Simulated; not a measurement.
# TaC (Fm-3m): notebook

Runs on TaC. Level: PBE. Tasks: single point, equation of state.

Everything below comes from runs of the program. Logs are shortened: lines on timing, memory, paths and dates and some standing lists are left out, and cuts for length are marked.

## Step 1: Starting point

It takes space group Fm-3m (No. 225, cubic). The conventional cell has a = 4.446 Å, b = 4.446 Å, c = 4.446 Å, α = 90.00°, β = 90.00°, γ = 90.00°. Ta (site symmetry m-3m) is surrounded by 6 C at 2.22 Å. Around C (site symmetry m-3m) lie 6 Ta at 2.22 Å.

## Step 2: Single point, PBE, 10.33 Å³/atom (volume scaled by 0.94)

The input, input.yaml:

```yaml
crystal:
  lattice:
    - [0.0, 2.1776199197, 2.1776199197]
    - [2.1776199197, 0.0, 2.1776199197]
    - [2.1776199197, 2.1776199197, 0.0]
  atoms:
    - { symbol: Ta, position: [0.0, 0.0, 0.0] }
    - { symbol: C, position: [0.5, 0.5, 0.5] }
hamiltonian:
  xc: pbe
  pseudopotentials: { kind: paw }
kpoints:
  mp_grid: { grid: [10, 10, 10] }
scf:
  occupations: { method: fermi_dirac, width: 0.05 }
output:
  forces: true
  stress: true
  eigenvalues: true
  write_density: true
  write_potential: true
  elf: true
  volumetric_format: npy
```

Potentials or basis: built-in PAW.

Command:

```
dft run input.yaml --threads 2 --pin off --max-ram 5632MiB --backend cpu --events-out ev --progress --plain --runs-dir out
```

The program printed:

```text
Warning: RAYON_NUM_THREADS=2 ignored (pool sized by the plan → 2); use --threads N
Engine: dft, aarch64-unknown-linux-gnu
Pseudopotentials: kind: paw
Pseudopotential: Ta, paw, valence charge 13, recommended cutoff 420 eV (normal), Ta.paw
Pseudopotential: C, paw, valence charge 4, recommended cutoff 420 eV (normal), C.paw
Functional definition: PBE
  parameter kappa = 0.804
  parameter beta = 0.06672455060314922
  exchange = pbe_x(kappa = kappa, mu = beta*pi^2/3)
  correlation = pbe_c(beta = beta)
Crystal: 2 atoms, lattice volume = 20.653 Å³
Basis set: ecut = 420 eV, 411 PW (Γ), exchange–correlation on 48×48×48 points (8 copies of the dense FFT grid, shifted against one another)
Bands: 13, of which v1, the nominal top of the filled ones, is band 9 counted from 1 (8 counted from 0)
Symmetry: 48 space group operations
Space group: Fm-3m (ITA 225), of the structure as read, at distance tolerance 2.7e-5 Å
k-points: 47 of 1000
Non-local potential: Ta, projectors of the file, l = 0: 3, l = 1: 2, l = 2: 2, l = 3: 1
Non-local potential: C, projectors of the file, l = 0: 2, l = 1: 2, l = 2: 1
PAW form: soft (Blöchl's): semilocal exchange-correlation on the pseudo side does not see the compensation charge
PAW one-centre angular grid: Ta, 590 points (default); XC on 64 Gauss nodes
PAW one-centre angular grid: C, 110 points (default); XC on 64 Gauss nodes
Initial density: superposition of atomic densities (neutral atoms: chi_scale 0, normalization atom), corrected by the library's trained network
Initial wavefunctions: pseudopotential atomic-orbital guess
Functional: x = pbe(κ = 0.804, μ = 0.2195149727645171), c = pbe(β = 0.06672455060314922)
SCF iter   1: F=—  HF=-10184.237164 eV  |F-HF|=—  |Δ(HF+E_count)|=         —  Δρ=1.84e-3  dr2=2.04e-4  ethr=1.77e-3  ⟨swp⟩=5.9  Hψ=3320  notcnv=0
preconditioner: auto → none  [insulator: Δε(μ)=0.224 eV  Ē_g=10.974 eV  σ=0.050 eV  W_gap=0.65  n_scr=8 (ndim 8)  ℏωp=24.5 eV  f_vac=0.000  D(μ)=0.23/eV (n_scr^D=0)  ε∞_Penn≈6.0]
SCF iter   2: F=—  HF=-10184.237286 eV  |F-HF|=—  |Δ(HF+E_count)|=   1.21e-4  Δρ=9.85e-4  dr2=6.08e-5  ethr=1.20e-6  ⟨swp⟩=2.5  Hψ=1350  notcnv=0
SCF iter   3: F=—  HF=-10184.237389 eV  |F-HF|=—  |Δ(HF+E_count)|=   1.04e-4  Δρ=2.05e-4  dr2=4.42e-6  ethr=3.57e-7  ⟨swp⟩=2.9  Hψ=1001  notcnv=0
SCF iter   4: F=—  HF=-10184.237387 eV  |F-HF|=—  |Δ(HF+E_count)|=   2.11e-6  Δρ=7.25e-5  dr2=5.00e-7  ethr=2.60e-8  ⟨swp⟩=2.7  Hψ=1042  notcnv=0
iter 5 did not close the SCF: its close was put off for the readings that it lacked (scf_convergence_deferred on its scf_iter line)
SCF iter   5: F=-10184.237387 eV  HF=-10184.237387 eV  |F-HF|=1.20e-9  |Δ(HF+E_count)|=   2.33e-7  Δρ=6.87e-6  dr2=3.07e-9  ethr=2.94e-9  ⟨swp⟩=2.1  Hψ=976  notcnv=0
SCF iter   6: F=-10184.237387 eV  HF=-10184.237387 eV  |F-HF|=3.26e-10  |Δ(HF+E_count)|=  2.35e-10  Δρ=2.31e-6  dr2=4.69e-10  ethr=1.81e-11  ⟨swp⟩=5.7  Hψ=3102  notcnv=0
SCF 1 converged in 6 iterations: F = -10184.237387 eV  dr2 = 4.69e-10
SCF converged after 6 iterations
Free energy (F): -10184.237387 eV
Harris-Foulkes:  -10184.237387 eV  (|F-HF|=3.26e-10)
Internal energy: -10184.235314 eV  (E = F + TS)
E sigma→0 (E₀):  -10184.236351 eV
Entropy (-TS):   -0.002073 eV (-1.036 meV/atom)
Fermi energy:    21.474225 eV
--- Per-component energies (eV) ---
  E_band       = -39.563830
  E_kinetic    = 462.873808
  E_local      = -510.679203  (includes V_loc(G=0)·N_el)
  E_nonlocal   = 42.223780
  E_hartree    = 177.592528
  E_xc         = -269.930625
  E_vxc        = -268.151035  (∫ρ·V_xc dr)
  E_paw        = -8496.768836  (= ΣΔE_a)
  E_vpaw       = -121.016655  (= ΣTr[D̂ρ^β])
  E_aug_tail   = 0.000097  (compensation charges beyond the density's cutoff)
  E_ewald      = -1589.546863
  E_smearing   = -0.002073  (= −TS)
  E_closure    = 0.000000  (closes the sum)
  Σ components = -10184.237387   (vs F -10184.237387, Δ=0.00e0)
--- Forces (eV/Å), atoms counted from 1 ---
  atom   1  Ta    -0.00000000     0.00000000    -0.00000000
  atom   2  C      0.00000000     0.00000000     0.00000000
  max |Σ_I F_I| component: 5.00e-30 eV/Å
--- Stress (GPa, compression-positive) ---
       31.343707      -0.000000       0.000000
        0.000000      31.343707       0.000000
       -0.000000      -0.000000      31.343707
  P = ⅓ Tr σ = 31.3437 GPa (313.437 kbar)
--- Band table (eV; the first three rows and the last of 47) ---
  k-point 0: bands = ["-47.0154", "-13.2741", "-13.2741", "-13.2741", "6.2643", "20.0773", "20.0773", "20.0773", "20.9983", "20.9983", "20.9983", "22.2840", "22.2840"]
  k-point 1: bands = ["-47.0092", "-13.3687", "-13.2831", "-13.2831", "6.5720", "18.8244", "19.2881", "19.2881", "20.6728", "20.6728", "21.6852", "24.0051", "24.0051"]
  k-point 2: bands = ["-46.9930", "-13.6093", "-13.3066", "-13.3066", "7.4293", "16.9794", "17.7794", "17.7794", "21.4378", "21.4378", "22.3116", "26.4915", "26.4915"]
  k-point 46: bands = ["-46.9284", "-13.9239", "-13.7698", "-13.6076", "9.2545", "16.2450", "16.3021", "16.4591", "22.2655", "24.2545", "26.1135", "26.9314", "28.8186"]
```

It took 1.2 s on 2 threads of Arm Neoverse V1, shared host; peak memory 0.28 GiB.

Results:

```
Free energy            : -10184.2374 eV
Pressure               : 31.3 GPa
Band gap on the k mesh : none (metal or under the smearing width)
```

Caveat: the pressure holds a Pulay correction of +0.3 GPa for the finite cutoff.

## Step 3: Single point, PBE, 10.55 Å³/atom (volume scaled by 0.96)

The input, input.yaml:

```yaml
crystal:
  lattice:
    - [0.0, 2.1929557765, 2.1929557765]
    - [2.1929557765, 0.0, 2.1929557765]
    - [2.1929557765, 2.1929557765, 0.0]
  atoms:
    - { symbol: Ta, position: [0.0, 0.0, 0.0] }
    - { symbol: C, position: [0.5, 0.5, 0.5] }
hamiltonian:
  xc: pbe
  pseudopotentials: { kind: paw }
kpoints:
  mp_grid: { grid: [10, 10, 10] }
scf:
  occupations: { method: fermi_dirac, width: 0.05 }
output:
  forces: true
  stress: true
  eigenvalues: true
```

Potentials or basis: built-in PAW.

Command:

```
dft run input.yaml --threads 2 --pin off --max-ram 5632MiB --backend cpu --events-out ev --progress --plain --runs-dir out
```

Run time: 1.2 s. Hardware: 2 threads of Arm Neoverse V1, shared host; peak memory 0.27 GiB.

The run converged. Its results:

```yaml
Free_energy: -10184.3107 eV
Pressure: 22.2 GPa
Band_gap_on_the_k_mesh: none (metal or under the smearing width)
```

Caveat: the pressure holds a Pulay correction of +0.3 GPa for the finite cutoff.

## Step 4: Single point, PBE, 10.77 Å³/atom (volume scaled by 0.98)

Changes to input.yaml since step 3:

```diff
@@ -2,5 +2,5 @@
   lattice:
-    - [0.0, 2.1929557765, 2.1929557765]
-    - [2.1929557765, 0.0, 2.1929557765]
-    - [2.1929557765, 2.1929557765, 0.0]
+    - [0.0, 2.2080800874, 2.2080800874]
+    - [2.2080800874, 0.0, 2.2080800874]
+    - [2.2080800874, 2.2080800874, 0.0]
   atoms:
@@ -19 +19,5 @@
   eigenvalues: true
+  write_density: true
+  write_potential: true
+  elf: true
+  volumetric_format: npy
```

Command:

```
dft run input.yaml --threads 2 --pin off --max-ram 5632MiB --backend cpu --events-out ev --progress --plain --runs-dir out
```

Run time: 1.7 s. Hardware: 2 threads of Arm Neoverse V1, shared host; peak memory 0.28 GiB.

The run converged. Its results:

| Property | Result |
| --- | --- |
| Free energy | -10184.3602 eV |
| Pressure | 14.0 GPa |
| Band gap on the k mesh | none (metal or under the smearing width) |

Caveat: the pressure holds a Pulay correction of +0.3 GPa for the finite cutoff.

## Step 5: Single point, PBE, 10.99 Å³/atom

The input, input.yaml:

```yaml
crystal:
  lattice:
    - [0.0, 2.223, 2.223]
    - [2.223, 0.0, 2.223]
    - [2.223, 2.223, 0.0]
  atoms:
    - { symbol: Ta, position: [0.0, 0.0, 0.0] }
    - { symbol: C, position: [0.5, 0.5, 0.5] }
hamiltonian:
  xc: pbe
  pseudopotentials: { kind: paw }
kpoints:
  mp_grid: { grid: [10, 10, 10] }
scf:
  occupations: { method: fermi_dirac, width: 0.05 }
output:
  forces: true
  stress: true
  eigenvalues: true
```

Command:

```
dft run input.yaml --threads 2 --pin off --max-ram 5632MiB --backend cpu --events-out ev --progress --plain --runs-dir out
```

It took 1.3 s on 2 threads of Arm Neoverse V1, shared host; peak memory 0.27 GiB.

It converged, with:

```
Free energy            : -10184.3883 eV
Pressure               : 6.6 GPa
Band gap on the k mesh : none (metal or under the smearing width)
```

Caveat: the pressure holds a Pulay correction of +0.3 GPa for the finite cutoff.

## Step 6: Single point, PBE, 11.21 Å³/atom (volume scaled by 1.02)

Changes to input.yaml since step 5:

```diff
@@ -2,5 +2,5 @@
   lattice:
-    - [0.0, 2.223, 2.223]
-    - [2.223, 0.0, 2.223]
-    - [2.223, 2.223, 0.0]
+    - [0.0, 2.2377222834, 2.2377222834]
+    - [2.2377222834, 0.0, 2.2377222834]
+    - [2.2377222834, 2.2377222834, 0.0]
   atoms:
```

Potentials or basis: built-in PAW.

Command:

```
dft run input.yaml --threads 2 --pin off --max-ram 5632MiB --backend cpu --events-out ev --progress --plain --runs-dir out
```

Run time: 1.2 s. Hardware: 2 threads of Arm Neoverse V1, shared host; peak memory 0.27 GiB.

Results (log left out):

```
Free energy            : -10184.3972 eV
Pressure               : -0.1 GPa
Band gap on the k mesh : none (metal or under the smearing width)
```

## Step 7: Single point, PBE, 11.42 Å³/atom (volume scaled by 1.04)

Changes to input.yaml since step 6:

```diff
@@ -2,5 +2,5 @@
   lattice:
-    - [0.0, 2.2377222834, 2.2377222834]
-    - [2.2377222834, 0.0, 2.2377222834]
-    - [2.2377222834, 2.2377222834, 0.0]
+    - [0.0, 2.2522533547, 2.2522533547]
+    - [2.2522533547, 0.0, 2.2522533547]
+    - [2.2522533547, 2.2522533547, 0.0]
   atoms:
```

Command:

```
dft run input.yaml --threads 2 --pin off --max-ram 5632MiB --backend cpu --events-out ev --progress --plain --runs-dir out
```

Run time: 1.3 s. Hardware: 2 threads of Arm Neoverse V1, shared host; peak memory 0.27 GiB.

The run converged. Its results:

```
Free energy            : -10184.3885 eV
Pressure               : -6.1 GPa
Band gap on the k mesh : none (metal or under the smearing width)
```

## Step 8: Single point, PBE, 11.64 Å³/atom (volume scaled by 1.06)

Changes to input.yaml since step 7:

```diff
@@ -2,5 +2,5 @@
   lattice:
-    - [0.0, 2.2522533547, 2.2522533547]
-    - [2.2522533547, 0.0, 2.2522533547]
-    - [2.2522533547, 2.2522533547, 0.0]
+    - [0.0, 2.2665993042, 2.2665993042]
+    - [2.2665993042, 0.0, 2.2665993042]
+    - [2.2665993042, 2.2665993042, 0.0]
   atoms:
```

Command:

```
dft run input.yaml --threads 2 --pin off --max-ram 5632MiB --backend cpu --events-out ev --progress --plain --runs-dir out
```

Wall time 2 s (2 threads of Arm Neoverse V1, shared host); peak memory 0.27 GiB.

The run converged. Its results:

| Property | Result |
| --- | --- |
| Free energy | -10184.3642 eV |
| Pressure | -11.6 GPa |
| Band gap on the k mesh | none (metal or under the smearing width) |

## Step 9: Equation of state, PBE

Potentials or basis: built-in PAW.

No new run: the results of the series are fitted here.

Results:

```
Equilibrium volume                      : 11.20 Å³/atom
Bulk modulus                            : 324 GPa
Pressure derivative of the bulk modulus : 4.2
```

Energy against volume, from the lowest point:
```tsv
volume (Å³/atom)	energy (meV/atom)
10.326	79.89
10.546	43.25
10.766	18.50
10.985	4.42
11.205	0.00
11.425	4.33
11.645	16.50
```
